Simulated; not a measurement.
ZnCr2Se4: gradients before and after relaxing the atoms

Start: a Materials Project structure (computed, not necessarily an observed phase), atoms as given.

Space group Fd-3m:1 (No. 227); a = 10.5417 Å.

| site | Wyckoff | site symmetry | x | y | z |
| --- | --- | --- | --- | --- | --- |
| Zn | 8a | -43m | 0.5000 | 0.5000 | 0.0000 |
| Cr | 16d | .-3m | 0.1250 | 0.1250 | 0.6250 |
| Se | 32e | .3m | 0.6346 | 0.3654 | 0.1346 |

One atom of each set is listed; the run and its k-mesh use a cell of 14 atoms with edges of 7.45, 7.45, 7.45 Å.

Computed with an electronic-structure code: DFT, PBE, plane waves and PAW, scalar-relativistic, collinear spin, 420 eV cutoff, Γ-centred 8×8×8 k-points, Fermi–Dirac smearing 0.05 eV. Start moments as typed (μB): 3 on each Cr, none on the rest.

The largest force at the start is 0.18 eV/Å. Relaxing the ions at fixed cell moves them by 0.014 Å at most (atom 7, Se) and 0.011 Å rms. End positions:

Zn (0.5000, 0.5000, 0.0000)
Cr (0.1250, 0.1250, 0.6250)
Se (0.6354, 0.3646, 0.1354)

```
site  moved (Å)              first shell before               first shell after  V_zz before (10²¹ V/m²)  η before
  Cr      0.000                  6 Se at 2.54 Å                  6 Se at 2.53 Å                    -1.08      0.00
  Se      0.014  1 Zn at 2.46 Å, 3 Cr at 2.54 Å  1 Zn at 2.47 Å, 3 Cr at 2.53 Å                     7.64      0.00
```

(1) What are V_zz and η after the relaxation?

Answers

(1) 

```json
{"site": "Cr", "V_zz after": "-1.11", "η after": "0.00", "change of V_zz": "-0.03"}
{"site": "Se", "V_zz after": "7.75", "η after": "0.00", "change of V_zz": "+0.11"}
```

The largest change of V_zz is on Se, from 7.64 to 7.75. In per cent, |V_zz| changes by +1 on Se (all sites that start above 2). Sites without a gradient aren't listed.

With no gap above 0.1 eV, as in a metal, the gradients can converge slowly in k. Semilocal functionals can leave a metal where correlation in the d or f shell opens a gap in the real compound, and that would change the values at and beside Cr. All moments are parallel here, as the start or the cell imposes; many such compounds order antiparallel, where fields and spin densities carried over to other atoms largely cancel. The magnetic order is the one that the run reached from its start moments, not necessarily the measured one.

Cost: of two timed runs behind this (inputs of 14 atoms), the shorter took 35 s of wall time and the longer 54 s, on 4 threads of AMD EPYC 9R45 (Zen 5). Launch command: `dft run input.yaml --threads 4 --pin off --max-ram 10240MiB --backend cpu --events-out ev --progress --plain --runs-dir out`. The hosts were shared, and the program was a development build.
